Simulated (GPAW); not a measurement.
# InAs (P6_3mc) in GPAW: further runs

The runs below take InAs through relaxation of cell and atoms, with revPBE, SCAN+D4, r2SCAN+D4.

Program: GPAW 26.7.0. These are calculated values, not measurements. Logs are shortened: lines on timing, memory, paths and dates and some standing lists are left out, and cuts for length are marked. The log counts tension as positive stress, the text compression.

**1. The structure**

It takes space group P6_3mc (No. 186, hexagonal). The conventional cell has a = 4.311 Å, b = 4.311 Å, c = 7.089 Å, α = 90.00°, β = 90.00°, γ = 120.00°. In (site symmetry 3m) has 4 As at 2.64 to 2.65 Å as nearest neighbours. As (site symmetry 3m) is surrounded by 4 In at 2.64 to 2.65 Å.

Measurements of this composition are mostly on another form, of space group No. 216.

**2. Relaxation of cell and atoms, revPBE**

File run.py:

```python
from ase.filters import FrechetCellFilter
from ase.io import read, write
from ase.optimize import BFGS
from gpaw import GPAW, PW

atoms = read('InAs.xyz')

calc = GPAW(mode=PW(600),
            xc='revPBE',
            kpts={'size': (5, 5, 3), 'gamma': True},
            occupations={'name': 'fermi-dirac', 'width': 0.05},
            nbands=31,
            convergence={'density': 1e-06, 'energy': 1e-06, 'eigenstates': 1e-10},
            maxiter=150,
            txt='gpaw.txt')
atoms.calc = calc
opt = BFGS(FrechetCellFilter(atoms), trajectory='relax.traj', logfile='-')
done = opt.run(fmax=0.02, steps=100)
calc.write('gs.gpw')
write('result.traj', atoms)
print('Converged:', done)
print('Cell:', atoms.cell.cellpar().round(4))
print('Volume:', round(atoms.get_volume(), 4))
print(atoms.get_scaled_positions().round(5))
```

File InAs.xyz:

```xyz
4
Lattice="4.3113997005 0.0000000000 0.0000000000 -2.1556998503 3.7337816665 0.0000000000 0.0000000000 0.0000000000 7.0887855800" Properties=species:S:1:pos:R:3 pbc="T T T"
In    -0.0000000002      2.4891877778      0.0041691984
In     2.1556998504      1.2445938887      3.5485619884
As    -0.0000000002      2.4891877778      2.6576697869
As     2.1556998504      1.2445938887      6.2020625769
```

Potentials or basis: the program's PAW data sets (release 1.2.1) made for this functional, pw.

Command:

```console
$ OMP_NUM_THREADS=1 python run.py
```

gpaw.txt:

```text
__  _  _
 | _ |_)|_||  |
 |__||  | ||/\| - 26.7.0

Input parameters:
  mode=PW(ecut=600.0),
  convergence={'density': 1e-06, 'energy': 1e-06, 'eigenstates': 1e-10},
  kpts=MonkhorstPack(size=(5, 5, 3), gamma=True),
  maxiter=150,
  nbands=31,
  occupations=Occupations(name='fermi-dirac', width=0.05),
  xc=XC(name='revPBE')

Diagonalizing LCAO Hamiltonian
Converting LCAO to pw mode

            As

        As  In

        In

Atoms  # Å, Bohr magnetons
|   | symbol |         x |        y |        z |    initial magnetic moments |
|---|--------|-----------|----------|----------|-----------------------------|
| 0 |     In | -0.000000 | 2.489188 | 0.004169 | ( 0.0000,  0.0000,  0.0000) |
| 1 |     In |  2.155700 | 1.244594 | 3.548562 | ( 0.0000,  0.0000,  0.0000) |
| 2 |     As | -0.000000 | 2.489188 | 2.657670 | ( 0.0000,  0.0000,  0.0000) |
| 3 |     As |  2.155700 | 1.244594 | 6.202063 | ( 0.0000,  0.0000,  0.0000) |

Unit cell  # Å
| periodic |         x |        y |        z |  lengths |     angles |
|----------|-----------|----------|----------|----------|------------|
|      yes |  4.311400 | 0.000000 | 0.000000 | 4.311400 |  90.000000 |
|      yes | -2.155700 | 3.733782 | 0.000000 | 4.311400 |  90.000000 |
|      yes |  0.000000 | 0.000000 | 7.088786 | 7.088786 | 120.000000 |

Number of symmetries: 6
Symmetry operations  # r_c * U_cc + t_c -> r_c
|   | kind |            matrix            |
|---|------|------------------------------|
| 0 |  σ   |  1, 1, 0,  0,-1, 0,  0, 0, 1 |
| 1 |  E   |  1, 0, 0,  0, 1, 0,  0, 0, 1 |
| 2 |  C3  |  0, 1, 0, -1,-1, 0,  0, 0, 1 |
| 3 |  σ   |  0,-1, 0, -1, 0, 0,  0, 0, 1 |
| 4 |  σ   | -1, 0, 0,  1, 1, 0,  0, 0, 1 |
| 5 |  C3  | -1,-1, 0,  1, 0, 0,  0, 0, 1 |

BZ-sampling:
  Number of BZ points: 75
  Number of IBZ points: 12

  Monkhorst-Pack size: [5, 5, 3]
  Monkhorst-Pack shift: [0, 0, 0]

K-points  # in reciprocal-cell coordinates
|     |                                coordinates |     weight |
|-----|--------------------------------------------|------------|
|   0 | (  0.00000000,   0.00000000,   0.00000000) | 0.01333333 |
|   1 | (  0.00000000,   0.00000000,   0.33333333) | 0.02666667 |
|   2 | (  0.20000000,   0.00000000,  -0.33333333) | 0.08000000 |
|   3 | (  0.20000000,   0.00000000,   0.00000000) | 0.08000000 |
|   4 | (  0.20000000,   0.00000000,   0.33333333) | 0.08000000 |
|   5 | (  0.40000000,  -0.20000000,   0.00000000) | 0.08000000 |
|   6 | (  0.40000000,  -0.20000000,   0.33333333) | 0.16000000 |
|   7 | (  0.40000000,   0.00000000,  -0.33333333) | 0.08000000 |
|   8 | (  0.40000000,   0.00000000,   0.00000000) | 0.08000000 |
|   9 | (  0.40000000,   0.00000000,   0.33333333) | 0.08000000 |
| ... |                                            |            |
|  11 | (  0.40000000,   0.40000000,   0.33333333) | 0.16000000 |
[... 170 lines left out ...]
Stress tensor  # eV/Ang^3
|         x |         y |         z |
|-----------|-----------|-----------|
| -0.019512 | -0.000000 |  0.000000 |
| -0.000000 | -0.019512 |  0.000000 |
|  0.000000 |  0.000000 | -0.018304 |

Forces  # eV/Ang
|        x |       y |        z |
|----------|---------|----------|
| -0.00000 | 0.00000 |  0.02307 |  # In   0
|  0.00000 | 0.00000 |  0.02306 |  # In   1
| -0.00000 | 0.00000 | -0.02306 |  # As   2
|  0.00000 | 0.00000 | -0.02306 |  # As   3

Interpolating wave functions to new cell

            As

        As  In

        In

Atoms  # Å, Bohr magnetons
|   | symbol |         x |        y |        z |    initial magnetic moments |
|---|--------|-----------|----------|----------|-----------------------------|
| 0 |     In | -0.000000 | 2.494141 | 0.004507 | ( 0.0000,  0.0000,  0.0000) |
| 1 |     In |  2.159990 | 1.247071 | 3.555516 | ( 0.0000,  0.0000,  0.0000) |
| 2 |     As | -0.000000 | 2.494141 | 2.662301 | ( 0.0000,  0.0000,  0.0000) |
| 3 |     As |  2.159990 | 1.247071 | 6.213310 | ( 0.0000,  0.0000,  0.0000) |

Unit cell  # Å
| periodic |         x |         y |         z |  lengths |     angles |
|----------|-----------|-----------|-----------|----------|------------|
|      yes |  4.319979 |  0.000000 | -0.000000 | 4.319979 |  90.000000 |
|      yes | -2.159990 |  3.741212 | -0.000000 | 4.319979 |  90.000000 |
|      yes | -0.000000 | -0.000000 |  7.102018 | 7.102018 | 120.000000 |

Number of symmetries: 6
Symmetry operations  # r_c * U_cc + t_c -> r_c
|   | kind |            matrix            |
|---|------|------------------------------|
| 0 |  σ   |  1, 1, 0,  0,-1, 0,  0, 0, 1 |
| 1 |  E   |  1, 0, 0,  0, 1, 0,  0, 0, 1 |
| 2 |  C3  |  0, 1, 0, -1,-1, 0,  0, 0, 1 |
| 3 |  σ   |  0,-1, 0, -1, 0, 0,  0, 0, 1 |
| 4 |  σ   | -1, 0, 0,  1, 1, 0,  0, 0, 1 |
| 5 |  C3  | -1,-1, 0,  1, 0, 0,  0, 0, 1 |

BZ-sampling:
  Number of BZ points: 75
  Number of IBZ points: 12

  Monkhorst-Pack size: [5, 5, 3]
  Monkhorst-Pack shift: [0, 0, 0]

K-points  # in reciprocal-cell coordinates
[... 11 lines left out ...]
|   9 | (  0.40000000,   0.00000000,   0.33333333) | 0.08000000 |
| ... |                                            |            |
|  11 | (  0.40000000,   0.40000000,   0.33333333) | 0.16000000 |

Plane wave coefficients: 3857
Cutoff: 600.0 eV

Spin-components: 1 (collinear spins)
Bands:           31
Projectors:      22
Spin-degeneracy: 2
Datatype:        complex128
[... 550 lines left out ...]
density mixing:
  MSR1-Mixer
  Pratt-step length: 0.05
  Maximum mixing coefficient: 0.75
  Old densities: 10
  SVD Regularization: 0.005
  Good broyden scale: 1.0
  Trust region scale: 1.0
  Backstep threshold: 4.0
  History deletion threshold: 6.0
  Fourier metric: weight=20.0, sigma=0.015

occupation numbers:
  Fermi-Dirac:
    width: 0.0500  # eV

poisson solver:
  ecut: 4800.0  # eV

xc functional:
  name: revPBE with 2 nearest neighbor stencil

convergence criteria:
- Maximum integral of absolute [dens]ity change: 1e-06 electrons / valence electron
- Maximum [total energy] change in last 3 cyles: 1e-06 eV / valence electron
- Maximum integral of absolute [eigenst]ate change: 1e-10 eV^2 / valence electron
maximum number of iterations: 150

SCF iterations
|iter     | |      energy | eigst |  dens |
|---------|-|-------------|-------|-------|
|iter:   1| |  -14.694526 | -2.79 |       |
|iter:   2| |  -14.694334 | -5.00 | -2.63 |
|iter:   3| |  -14.693341 | -4.75 | -2.66 |
|iter:   4| |  -14.693340 | -5.57 | -3.36 |
|iter:   5| |  -14.693346c| -6.22 | -3.72 |
|iter:   6| |  -14.693346c| -7.89 | -4.65 |
|iter:   7| |  -14.693346c| -8.96 | -5.15 |
|iter:   8| |  -14.693346c| -9.77 | -5.57 |
|iter:   9| |  -14.693346c|-10.49c| -5.83 |
|iter:  10| |  -14.693346c|-10.99c| -6.46c|

Converged in 10 steps
Energy contributions relative to reference atoms: (reference = -442978.335198)

Energy contributions:
  Kinetic:          41.008725
  Coulomb:         -38.967581
  Zero:              0.282270
  External:          0.000000
  Xc:              -17.015555
  Entropy:          -0.002411
  Spinorbit:         0.000000
  ----------------------------
  Free energy:     -14.694552
  Extrapolated:    -14.693346

dipole moment: (-0.000004, -0.000010, -20.586773)  # |e|*Ang

Fermi level: 4.109
Eigenvalues  # (at kpt = [0.000, 0.000, 0.000])
| band index |      eig [eV] | occ [0-2] |
|------------|---------------|-----------|
|          0 |       -10.214 |     2.000 |
|        ... |               |           |
|         11 |        -6.024 |     2.000 |
|         12 |        -1.277 |     2.000 |
|         13 |         3.165 |     2.000 |
|         14 |         3.165 |     2.000 |
|         15 |         3.555 |     2.000 |
|         16 |         3.994 |     1.818 |
[... 8 lines left out ...]
|         25 |        11.303 |     0.000 |
|         26 |        11.521 |     0.000 |
|        ... |               |           |
|         30 |        13.466 |     0.000 |

No gap
No difference between direct/indirect transitions
[... 153 lines left out ...]
density mixing:
  MSR1-Mixer
  Pratt-step length: 0.05
  Maximum mixing coefficient: 0.75
  Old densities: 10
  SVD Regularization: 0.005
  Good broyden scale: 1.0
  Trust region scale: 1.0
  Backstep threshold: 4.0
  History deletion threshold: 6.0
  Fourier metric: weight=20.0, sigma=0.015

occupation numbers:
  Fermi-Dirac:
    width: 0.0500  # eV

poisson solver:
  ecut: 4800.0  # eV

xc functional:
  name: revPBE with 2 nearest neighbor stencil

convergence criteria:
- Maximum integral of absolute [dens]ity change: 1e-06 electrons / valence electron
- Maximum [total energy] change in last 3 cyles: 1e-06 eV / valence electron
- Maximum integral of absolute [eigenst]ate change: 1e-10 eV^2 / valence electron
maximum number of iterations: 150

SCF iterations
|iter     | |      energy | eigst |  dens |
|---------|-|-------------|-------|-------|
|iter:   1| |  -14.693435 | -3.35 |       |
|iter:   2| |  -14.693432 | -5.43 | -3.18 |
|iter:   3| |  -14.693401c| -5.87 | -3.22 |
|iter:   4| |  -14.693397c| -6.28 | -3.72 |
|iter:   5| |  -14.693397c| -6.62 | -4.10 |
|iter:   6| |  -14.693397c| -7.91 | -4.70 |
|iter:   7| |  -14.693397c| -8.64 | -5.08 |
|iter:   8| |  -14.693397c| -9.92 | -5.60 |
|iter:   9| |  -14.693397c|-10.57c| -5.82 |
|iter:  10| |  -14.693397c|-10.97c| -6.50c|

Converged in 10 steps
Energy contributions relative to reference atoms: (reference = -442978.335198)

Energy contributions:
  Kinetic:          40.920540
  Coulomb:         -38.896173
  Zero:              0.282239
  External:          0.000000
  Xc:              -16.998792
  Entropy:          -0.002423
  Spinorbit:         0.000000
  ----------------------------
  Free energy:     -14.694609
  Extrapolated:    -14.693397

dipole moment: (-0.000005, -0.000010, -20.599475)  # |e|*Ang

Fermi level: 4.102
Eigenvalues  # (at kpt = [0.000, 0.000, 0.000])
| band index |      eig [eV] | occ [0-2] |
|------------|---------------|-----------|
|          0 |       -10.218 |     2.000 |
|        ... |               |           |
|         11 |        -6.029 |     2.000 |
|         12 |        -1.277 |     2.000 |
|         13 |         3.159 |     2.000 |
|         14 |         3.159 |     2.000 |
|         15 |         3.546 |     2.000 |
|         16 |         3.990 |     1.809 |
[... 8 lines left out ...]
|         25 |        11.296 |     0.000 |
|         26 |        11.512 |     0.000 |
|        ... |               |           |
|         30 |        13.458 |     0.000 |

No gap
No difference between direct/indirect transitions

Stress tensor  # eV/Ang^3
|        x |        y |        z |
|----------|----------|----------|
| 0.000063 | 0.000000 | 0.000000 |
| 0.000000 | 0.000063 | 0.000000 |
| 0.000000 | 0.000000 | 0.000029 |

Forces  # eV/Ang
|        x |        y |        z |
|----------|----------|----------|
|  0.00000 | -0.00000 | -0.01943 |  # In   0
|  0.00000 |  0.00000 | -0.01935 |  # In   1
| -0.00000 | -0.00000 |  0.01943 |  # As   2
|  0.00000 |  0.00000 |  0.01937 |  # As   3

# Writing to gs.gpw (mode='')
```

It took 66 s on 1 thread of Intel Xeon 6975P-C (Granite Rapids), shared host; peak memory 0.25 GiB.

What came out:

| Property | Result |
| --- | --- |
| Free energy | -14.6946 eV |
| Relaxed volume | 30.26 Å³/atom |
| Relaxed cell | a = 4.398 Å, b = 4.398 Å, c = 7.224 Å, α = 90.00°, β = 90.00°, γ = 120.00° |
| Space group after relaxing (to 0.05 Å) | P6_3mc (No. 186) |
| Energy gained by relaxing | 15.9 meV/atom |
| Ionic steps | 5 |
| Pressure after relaxing | 0.0 GPa |
| Largest force after relaxing | 0.019 eV/Å |
| Band gap on the k mesh | none (metal or under the smearing width) |

Forces in eV/Å, atoms in the order of the input:
```
In   0.000  0.000 -0.019
In   0.000  0.000 -0.019
As   0.000  0.000  0.019
As   0.000  0.000  0.019
```

Step by step:
```tsv
step	energy change (eV)	largest force (eV/Å)	pressure (GPa)	volume (Å³)
1	0.0000	0.0231	3.06	114.11
2	-0.0122	0.0160	2.72	114.78
3	-0.0632	0.0284	0.19	120.50
4	-0.0636	0.0252	0.02	120.95
5	-0.0637	0.0194	-0.01	121.02
```

Final structure:
```
In As
1.0
     4.39825    0.00000    0.00000
    -2.19913    3.80900    0.00000
     0.00000    0.00000    7.22396
In As
2 2
Direct
  0.33333 0.66667 0.00083
  0.66667 0.33333 0.50083
  0.33333 0.66667 0.37467
  0.66667 0.33333 0.87467
```

Caveat: the real-space grid changes only in steps as the cell moves; this crystal is a semiconductor, whose small gap the functional closes, so the metal is an error of the method.

(Part 1 of 2 ends here.)
